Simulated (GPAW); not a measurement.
A run of GPAW 26.7.0 is set up as follows.

Contents of run.py:

```python
from ase import Atoms
from ase.dft.bandgap import bandgap
from ase.io import write
from ase.units import GPa
from gpaw import GPAW, PW

atoms = Atoms(['Hg', 'S'],
              cell=[[0.0, 2.790765, 2.790765],
                    [2.790765, 0.0, 2.790765],
                    [2.790765, 2.790765, 0.0]],
              scaled_positions=[[0.0, 0.0, 0.0],
                                [0.5, 0.5, 0.5]],
              pbc=True)

calc = GPAW(mode=PW(600),
            xc='PBE',
            kpts={'size': (8, 8, 8), 'gamma': True},
            occupations={'name': 'methfessel-paxton', 'order': 0, 'width': 0.028999999999999998},
            nbands=18,
            convergence={'density': 1e-05, 'energy': 1e-05},
            maxiter=150,
            txt='gpaw.txt')
atoms.calc = calc
energy = atoms.get_potential_energy()
forces = atoms.get_forces()
stress = atoms.get_stress()
calc.write('gs.gpw')
write('result.traj', atoms)
print(f'Energy: {energy:.6f} eV')
print('Forces (eV/A):')
print(forces.round(4))
print('Stress (GPa):', (stress / GPa).round(3))
print('Fermi level:', round(calc.get_fermi_level(), 4), 'eV')
print(f'Gap: {bandgap(calc)[0]:.4f} eV, direct: {bandgap(calc, direct=True)[0]:.4f} eV')
```

Potentials or basis: GPAW PAW data sets (gpaw-data 1.2.1), pw.

Run with:

```console
$ OMP_NUM_THREADS=1 python run.py
```

Question: Predict the band gap on the k mesh.

Answer: None (metal or under the smearing width).

Question: What does it give for the pressure?

Answer: -0.3 GPa.

The run has no spin-orbit coupling, so splittings on Hg are missing.

Cost: the PBE single point behind this (2 atoms in its input) took 13 s of wall time on one thread of Arm Neoverse V2. The host was shared, so the time is rough.
